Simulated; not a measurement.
# A frame of liquid Al2O3 from 2400 K (135 atoms): where an added charge goes

Aim: add and remove one electron in a frame of liquid Al2O3 from 2400 K (135 atoms), with atoms held and relaxed, and read trapping energy and localisation.

Method: Kohn-Sham DFT, PBE, PAW (set soft_2), plane waves.

## (1) Starting point

The cell holds 135 atoms: 54 Al and 81 O. Cell: a = 11.608 Å, b = 11.608 Å, c = 11.608 Å, α = 90.0°, β = 90.0°, γ = 90.0°. 135 atoms (54 Al, 81 O) placed at random at 2.92 g/cm³, melted at 4500 K for 20 ps at fixed volume with the Morse and Coulomb pair potential with partial charges (Pedone, Malavasi, Menziani, Cormack and Segre, J. Phys. Chem. B 110, 11780 (2006)). Snapshot at the end of a hold of 20 ps at 2400 K and fixed volume. The starting density is a measured one.

Limits known from the start: The network of bonds at the start is that of the classical potential that made the cell, and needn't be the one that DFT or experiment would give. Only the Γ point is sampled, in a cell whose shortest periodic width is 12 Å. The liquid is relaxed first, so the results are those of a frozen frame at zero temperature.

## (2) Single point at the start

The forces at the start show how far the geometry lies from a minimum of this functional.

The input, input.yaml:

```yaml
crystal:
  lattice:
    - [11.6084, 0.0, 0.0]
    - [0.0, 11.6084, 0.0]
    - [0.0, 0.0, 11.6084]
  atoms:
    - { symbol: Al, position: [0.49206, 0.73836, 0.64875] }
    - { symbol: Al, position: [0.50308, 0.66782, 0.42222] }
    - { symbol: Al, position: [0.18017, 0.24431, 0.33566] }
    - { symbol: Al, position: [0.51847, 0.85022, 0.26179] }
    - { symbol: Al, position: [0.78477, 0.8803, 0.24176] }
    - { symbol: Al, position: [0.53637, 0.04576, 0.46982] }
    - { symbol: Al, position: [0.92405, 0.00051, 0.92866] }
    - { symbol: Al, position: [0.06626, 0.05125, 0.40239] }
    - { symbol: Al, position: [0.86837, 0.63555, 0.4298] }
    - { symbol: Al, position: [0.50258, 0.57018, 0.19068] }
    - { symbol: Al, position: [0.39664, 0.31637, 0.1597] }
    - { symbol: Al, position: [0.75268, 0.97381, 0.71822] }
    - { symbol: Al, position: [0.85744, 0.66446, 0.11195] }
    - { symbol: Al, position: [0.51606, 0.30245, 0.51145] }
    - { symbol: Al, position: [0.35058, 0.27039, 0.84132] }
    - { symbol: Al, position: [0.06139, 0.87266, 0.16046] }
    - { symbol: Al, position: [0.50646, 0.95869, 0.84195] }
    - { symbol: Al, position: [0.70969, 0.0543, 0.05157] }
    - { symbol: Al, position: [0.44541, 0.45367, 0.94246] }
    - { symbol: Al, position: [0.19617, 0.4624, 0.80473] }
    - { symbol: Al, position: [0.07722, 0.25585, 0.84034] }
    - { symbol: Al, position: [0.08591, 0.76918, 0.94274] }
    - { symbol: Al, position: [0.71951, 0.479, 0.85044] }
    - { symbol: Al, position: [0.34817, 0.79868, 0.11356] }
    - { symbol: Al, position: [0.69038, 0.82977, 0.48738] }
    - { symbol: Al, position: [0.76471, 0.34148, 0.41898] }
    - { symbol: Al, position: [0.4459, 0.70461, 0.87512] }
    - { symbol: Al, position: [0.00981, 0.78725, 0.53979] }
    - { symbol: Al, position: [0.15, 0.59445, 0.53307] }
    - { symbol: Al, position: [0.3407, 0.44696, 0.35996] }
    - { symbol: Al, position: [0.28172, 0.8242, 0.47893] }
    - { symbol: Al, position: [0.80178, 0.07009, 0.40816] }
    [... 97 atom lines left out ...]
    - { symbol: O, position: [0.29236, 0.50158, 0.92155] }
    - { symbol: O, position: [0.13588, 0.96431, 0.23005] }
    - { symbol: O, position: [0.5049, 0.07875, 0.97658] }
    - { symbol: O, position: [0.36081, 0.94207, 0.15676] }
    - { symbol: O, position: [0.59609, 0.75972, 0.38715] }
    - { symbol: O, position: [0.06503, 0.94844, 0.98198] }
kpoints:
  mp_grid: { grid: [1, 1, 1] }
hamiltonian:
  xc: pbe
scf:
  occupations: { method: fermi_dirac, width: 0.207 }
output:
  forces: true
```

Launch:

```
$ dft run input.yaml --threads 4 --pin off --max-ram 8192MiB --backend cpu --events-out ev --progress --plain --runs-dir out
```

Numbers of over 12 decimals in the logs are rounded to 6 here.

Log:

```text
band count auto-derived: 478 (N_el = 648.0; filled up to band 324; 459 by the electrons, moments and atoms)
Engine: dft, aarch64-unknown-linux-gnu
Pseudopotentials: kind: paw
Pseudopotential: Al, paw, valence charge 3, recommended cutoff 420 eV (normal), Al.paw
Pseudopotential: O, paw, valence charge 6, recommended cutoff 420 eV (normal), O.paw
Functional definition: PBE
  parameter kappa = 0.804
  parameter beta = 0.066725
  exchange = pbe_x(kappa = kappa, mu = beta*pi^2/3)
  correlation = pbe_c(beta = beta)
Crystal: 135 atoms, lattice volume = 1564.289 Å³
Basis set: ecut = 420 eV, 30647 PW (Γ), exchange–correlation on 160×160×160 points (8 copies of the dense FFT grid, shifted against one another)
Bands: 478, of which v1, the nominal top of the filled ones, is band 324 counted from 1 (323 counted from 0)
Symmetry: 1 space group operations
Space group: P1 (ITA 1), of the structure as read, at distance tolerance 1.2e-4 Å
k-points: 1
Non-local potential: Al, projectors of the file, l = 0: 2, l = 1: 2, l = 2: 1
Non-local potential: O, projectors of the file, l = 0: 2, l = 1: 2, l = 2: 1
PAW form: soft (Blöchl's): semilocal exchange-correlation on the pseudo side does not see the compensation charge
PAW one-centre angular grid: Al, 110 points (default); XC on 64 Gauss nodes
PAW one-centre angular grid: O, 110 points (default); XC on 64 Gauss nodes
Initial density: superposition of atomic densities (neutral atoms: chi_scale 0, normalization atom), corrected by the library's trained network
Initial wavefunctions: pseudopotential atomic-orbital guess
Functional: x = pbe(κ = 0.804, μ = 0.219515), c = pbe(β = 0.066725)
SCF iter   1: F=—  HF=-75106.705112 eV  |F-HF|=—  |Δ(HF+E_count)|=         —  Δρ=3.39e-3  dr2=2.53e-1  ethr=1.77e-3  ⟨swp⟩=5.0  Hψ=2020  notcnv=0  defer=73
preconditioner: auto → Resta (q_TF=auto, 2.356 Å⁻¹)  ε∞=3.5  [insulator: Δε(μ)=1.323 eV  Ē_g=15.019 eV  σ=0.207 eV  W_gap=0.92  n_scr=340 (ndim 8)  ℏωp=23.9 eV  f_vac=0.045  D(μ)=0.83/eV (n_scr^D=0)  ε∞_Penn≈3.5]
SCF iter   2: F=—  HF=-75106.678264 eV  |F-HF|=—  |Δ(HF+E_count)|=   2.68e-2  Δρ=1.88e-3  dr2=6.03e-2  ethr=3.90e-5  ⟨swp⟩=3.0  Hψ=822  notcnv=0  defer=73
SCF iter   3: F=—  HF=-75106.680053 eV  |F-HF|=—  |Δ(HF+E_count)|=   1.79e-3  Δρ=9.24e-4  dr2=1.94e-2  ethr=9.30e-6  ⟨swp⟩=2.0  Hψ=637  notcnv=0  defer=73
SCF iter   4: F=—  HF=-75106.679170 eV  |F-HF|=—  |Δ(HF+E_count)|=   8.83e-4  Δρ=3.40e-4  dr2=1.91e-3  ethr=3.00e-6  ⟨swp⟩=2.0  Hψ=633  notcnv=0  defer=73
SCF iter   5: F=—  HF=-75106.679337 eV  |F-HF|=—  |Δ(HF+E_count)|=   1.67e-4  Δρ=2.03e-4  dr2=6.84e-4  ethr=2.95e-7  ⟨swp⟩=2.0  Hψ=646  notcnv=0  defer=73
SCF iter   6: F=—  HF=-75106.679409 eV  |F-HF|=—  |Δ(HF+E_count)|=   7.27e-5  Δρ=6.98e-5  dr2=7.99e-5  ethr=1.06e-7  ⟨swp⟩=2.0  Hψ=645  notcnv=0  defer=73
SCF iter   7: F=—  HF=-75106.680091 eV  |F-HF|=—  |Δ(HF+E_count)|=   6.82e-4  Δρ=2.90e-5  dr2=1.49e-5  ethr=1.23e-8  ⟨swp⟩=2.0  Hψ=802  notcnv=0  defer=73
SCF iter   8: F=—  HF=-75106.680101 eV  |F-HF|=—  |Δ(HF+E_count)|=   1.00e-5  Δρ=1.24e-5  dr2=2.81e-6  ethr=2.29e-9  ⟨swp⟩=2.0  Hψ=640  notcnv=0  defer=73
SCF iter   9: F=—  HF=-75106.680103 eV  |F-HF|=—  |Δ(HF+E_count)|=   2.30e-6  Δρ=8.10e-6  dr2=9.61e-7  ethr=4.33e-10  ⟨swp⟩=2.0  Hψ=711  notcnv=0  defer=73
SCF iter  10: F=-75106.680104 eV  HF=-75106.680104 eV  |F-HF|=4.99e-8  |Δ(HF+E_count)|=   1.02e-7  Δρ=2.10e-6  dr2=7.19e-8  ethr=1.54e-11  ⟨swp⟩=3.0  Hψ=1473  notcnv=0
SCF 1 converged in 10 iterations: F = -75106.680104 eV  dr2 = 7.19e-8
  greatest PAW one-centre occupation: 0.874 electrons in one spin orbital (limit 2), on the O atom at site 119 (counted from 0), in its partial waves of l = 0
SCF converged after 10 iterations
Free energy (F): -75106.680104 eV
Harris-Foulkes:  -75106.680104 eV  (|F-HF|=4.99e-8)
Internal energy: -75106.484649 eV  (E = F + TS)
E sigma→0 (E₀):  -75106.582376 eV
Entropy (-TS):   -0.195455 eV (-1.448 meV/atom)
Fermi energy:    6.407264 eV
--- Per-component energies (eV) ---
  E_band       = -1234.743685
  E_kinetic    = 15789.740547
  E_local      = -36531.297476  (includes V_loc(G=0)·N_el)
  E_nonlocal   = 4432.809201
  E_hartree    = 13762.315757
  E_xc         = -8204.716989
  E_vxc        = -9296.433109  (∫ρ·V_xc dr)
  E_paw        = -38100.063167  (= ΣΔE_a)
  E_vpaw       = -3154.387730  (= ΣTr[D̂ρ^β])
  E_aug_tail   = 0.203258  (compensation charges beyond the density's cutoff)
  E_ewald      = -26255.475780
  E_smearing   = -0.195455  (= −TS)
  E_closure    = -0.000000  (closes the sum)
  Σ components = -75106.680104   (vs F -75106.680104, Δ=0.00e0)
--- Forces (eV/Å), atoms counted from 1 ---
  atom   1  Al     0.42345815     1.02167517    -4.47272377
  atom   2  Al    -2.37322558    -5.45550439     0.78679889
  atom   3  Al     3.36959188    -0.14307724     0.67479135
  atom   4  Al     1.02419948     2.55996554     4.15875502
  atom   5  Al     1.12617906    -0.10560272     2.04832489
  atom   6  Al     2.66346617     2.72733567     3.13843954
  atom   7  Al     5.17527738    -3.07724681     7.67993064
  atom   8  Al    -1.45212857    -2.73651189    -0.59834484
  atom   9  Al     2.11891357     1.92904465    -1.45080576
  atom  10  Al    -1.76977585     2.00653671     2.37289590
  atom  11  Al    -0.24059514    -0.65246378    -2.15074535
  atom  12  Al    -0.91969555     0.12287533     1.54142115
  atom  13  Al    -0.51040992     1.85556713    -2.55795089
  atom  14  Al    -1.23936842    -2.99563734    -0.52791277
[...]
atom 134  O      2.06895079     4.65557707    -1.75817279
  atom 135  O      0.95489790     1.60252128     0.01914483
  max |Σ_I F_I| component: 1.16e-4 eV/Å
```

Run time: 22 s. Hardware: 4 threads of Arm Neoverse V2, shared host; peak memory 2.1 GiB; 83 s of CPU time.

The r.m.s. force at the start is 2.5 eV/Å.

## (3) Relaxation

The atoms are relaxed in the fixed cell, aiming at the force tolerance of the input.

The input, input.yaml:

```yaml
crystal:
  lattice:
    - [11.6084, 0.0, 0.0]
    - [0.0, 11.6084, 0.0]
    - [0.0, 0.0, 11.6084]
  atoms:
    [... the 135 atom lines of step 2 ...]
kpoints:
  mp_grid: { grid: [1, 1, 1] }
hamiltonian:
  xc: pbe
scf:
  occupations: { method: fermi_dirac, width: 0.207 }
output:
  forces: true
relax:
  f_tol: 0.06
  max_steps: 150
```

Log:

```text
[...]
Crystal: 135 atoms, lattice volume = 1564.289 Å³
Basis set: ecut = 420 eV, 30647 PW (Γ), exchange–correlation on 160×160×160 points (8 copies of the dense FFT grid, shifted against one another)
Bands: 478, of which v1, the nominal top of the filled ones, is band 324 counted from 1 (323 counted from 0)
Symmetry: 1 space group operations
[...]
k-points: 1
[...]
SCF iter   1: F=—  HF=-75106.705111 eV  |F-HF|=—  |Δ(HF+E_count)|=         —  Δρ=3.39e-3  dr2=2.53e-1  ethr=1.77e-3  ⟨swp⟩=5.0  Hψ=2020  notcnv=0  defer=73
[...]
SCF iter   5: F=—  HF=-75106.679996 eV  |F-HF|=—  |Δ(HF+E_count)|=   1.56e-4  Δρ=2.03e-4  dr2=6.85e-4  ethr=2.95e-7  ⟨swp⟩=2.0  Hψ=739  notcnv=0  defer=73
SCF iter   6: F=-75106.680067 eV  HF=-75106.680069 eV  |F-HF|=1.85e-6  |Δ(HF+E_count)|=   7.31e-5  Δρ=7.02e-5  dr2=8.09e-5  ethr=1.39e-8  ⟨swp⟩=3.0  Hψ=1463  notcnv=0
SCF 1 converged in 6 iterations: F = -75106.680067 eV  dr2 = 8.09e-5
[...]
relax step   1: F+E_penalty+E_count = -75106.68006734 eV  Δ(F+E_penalty+E_count) = +0.000e0 eV  max|allowed force component| = 1.022e1 eV/Å  Δτ_max = 0.0000 Å  (6 SCF iters, dr2 threshold 9.00e-5 eV, accepted)
[...]
relax step   2: F+E_penalty+E_count = -75130.33674338 eV  Δ(F+E_penalty+E_count) = -2.366e1 eV  max|allowed force component| = 5.689e0 eV/Å  Δτ_max = 0.1947 Å  (8 SCF iters, dr2 threshold 1.00e-4 eV, accepted)
[...]
relax step   3: F+E_penalty+E_count = -75145.74573122 eV  Δ(F+E_penalty+E_count) = -1.541e1 eV  max|allowed force component| = 2.400e0 eV/Å  Δτ_max = 0.1977 Å  (8 SCF iters, dr2 threshold 1.00e-4 eV, accepted)
relax step   4: F+E_penalty+E_count = -75152.08246135 eV  Δ(F+E_penalty+E_count) = -6.337e0 eV  max|allowed force component| = 1.315e0 eV/Å  Δτ_max = 0.1979 Å  (8 SCF iters, dr2 threshold 1.00e-4 eV, accepted)
relax step   5: F+E_penalty+E_count = -75155.35540996 eV  Δ(F+E_penalty+E_count) = -3.273e0 eV  max|allowed force component| = 1.100e0 eV/Å  Δτ_max = 0.1966 Å  (8 SCF iters, dr2 threshold 1.00e-4 eV, accepted)
relax step   6: F+E_penalty+E_count = -75157.95239765 eV  Δ(F+E_penalty+E_count) = -2.597e0 eV  max|allowed force component| = 9.077e-1 eV/Å  Δτ_max = 0.1921 Å  (7 SCF iters, dr2 threshold 1.00e-4 eV, accepted)
relax step   7: F+E_penalty+E_count = -75159.67084271 eV  Δ(F+E_penalty+E_count) = -1.718e0 eV  max|allowed force component| = 6.598e-1 eV/Å  Δτ_max = 0.2000 Å  (6 SCF iters, dr2 threshold 1.00e-4 eV, accepted)
relax step   8: F+E_penalty+E_count = -75160.88960510 eV  Δ(F+E_penalty+E_count) = -1.219e0 eV  max|allowed force component| = 8.306e-1 eV/Å  Δτ_max = 0.1969 Å  (7 SCF iters, dr2 threshold 1.00e-4 eV, accepted)
relax step   9: F+E_penalty+E_count = -75161.60169775 eV  Δ(F+E_penalty+E_count) = -7.121e-1 eV  max|allowed force component| = 6.560e-1 eV/Å  Δτ_max = 0.2000 Å  (6 SCF iters, dr2 threshold 1.00e-4 eV, accepted)
relax step  10: F+E_penalty+E_count = -75162.12409476 eV  Δ(F+E_penalty+E_count) = -5.224e-1 eV  max|allowed force component| = 5.079e-1 eV/Å  Δτ_max = 0.2000 Å  (6 SCF iters, dr2 threshold 1.00e-4 eV, accepted)
relax step  11: F+E_penalty+E_count = -75162.61492195 eV  Δ(F+E_penalty+E_count) = -4.908e-1 eV  max|allowed force component| = 3.142e-1 eV/Å  Δτ_max = 0.2000 Å  (6 SCF iters, dr2 threshold 1.00e-4 eV, accepted)
relax step  12: F+E_penalty+E_count = -75162.83386163 eV  Δ(F+E_penalty+E_count) = -2.189e-1 eV  max|allowed force component| = 2.135e-1 eV/Å  Δτ_max = 0.2000 Å  (6 SCF iters, dr2 threshold 3.78e-5 eV, accepted)
relax step  13: F+E_penalty+E_count = -75163.06700100 eV  Δ(F+E_penalty+E_count) = -2.331e-1 eV  max|allowed force component| = 3.576e-1 eV/Å  Δτ_max = 0.2000 Å  (7 SCF iters, dr2 threshold 1.74e-5 eV, accepted)
relax step  14: F+E_penalty+E_count = -75163.29472273 eV  Δ(F+E_penalty+E_count) = -2.277e-1 eV  max|allowed force component| = 5.367e-1 eV/Å  Δτ_max = 0.1947 Å  (6 SCF iters, dr2 threshold 5.91e-5 eV, accepted)
relax step  15: F+E_penalty+E_count = -75163.57095568 eV  Δ(F+E_penalty+E_count) = -2.762e-1 eV  max|allowed force component| = 1.742e-1 eV/Å  Δτ_max = 0.2000 Å  (6 SCF iters, dr2 threshold 1.00e-4 eV, accepted)
relax step  16: F+E_penalty+E_count = -75163.66844479 eV  Δ(F+E_penalty+E_count) = -9.749e-2 eV  max|allowed force component| = 6.198e-2 eV/Å  Δτ_max = 0.2000 Å  (9 SCF iters, accepted)
[...]
relax step  17: F+E_penalty+E_count = -75163.67623367 eV  Δ(F+E_penalty+E_count) = -7.789e-3 eV  max|allowed force component| = 4.783e-2 eV/Å  Δτ_max = 0.0848 Å  (9 SCF iters, accepted)
SCF converged after 9 iterations
Free energy (F): -75163.676234 eV
[...]
Internal energy: -75163.667703 eV  (E = F + TS)
E sigma→0 (E₀):  -75163.671968 eV
Entropy (-TS):   -0.008530 eV (-0.063 meV/atom)
Fermi energy:    6.461967 eV
[...]
Σ components = -75163.676234   (vs F -75163.676234, Δ=0.00e0)
--- Forces (eV/Å), atoms counted from 1 ---
  atom   1  Al     0.00020019    -0.01193121    -0.00345843
  atom   2  Al     0.00406524    -0.00728859     0.04782584
  atom   3  Al     0.00530398     0.00321821     0.00287410
  atom   4  Al    -0.00184598     0.00191328     0.00117222
[...]
atom 135  O      0.00217203     0.00028404     0.00665269
  max |Σ_I F_I| component: 2.09e-4 eV/Å
--- Relaxed structure (17 steps of the walk, 17 accepted, 0 SCFs on fresh bases) ---
  F+E_penalty+E_count = -75163.67623367 eV   max|allowed force component| = 4.783e-2 eV/Å
  atoms:
    - { symbol: Al, position: [0.502472, 0.749938, 0.610287] }
    - { symbol: Al, position: [0.489322, 0.673222, 0.398015] }
    - { symbol: Al, position: [0.169536, 0.240841, 0.354303] }
    - { symbol: Al, position: [0.534768, 0.879342, 0.254133] }
[...]
- { symbol: O, position: [0.050411, 0.981792, 0.977450] }
```

Elapsed: 4.3 min, on 4 threads; peak memory 2.1 GiB.

The relaxation converged after 17 steps, 57.0 eV below its start, with a largest force component of 0.048 eV/Å.

(Part 1 of 4 ends here.)

[Logs are printed without paths, hosts, clocks, repeated set-up lines and the standing remarks that a program may print on its own settings, such as how far it seeks lower states.]

[Hosts, paths, dates, database ids (printed as entryN), source tags and the programs' standing remarks are cut or masked in the printed files.]
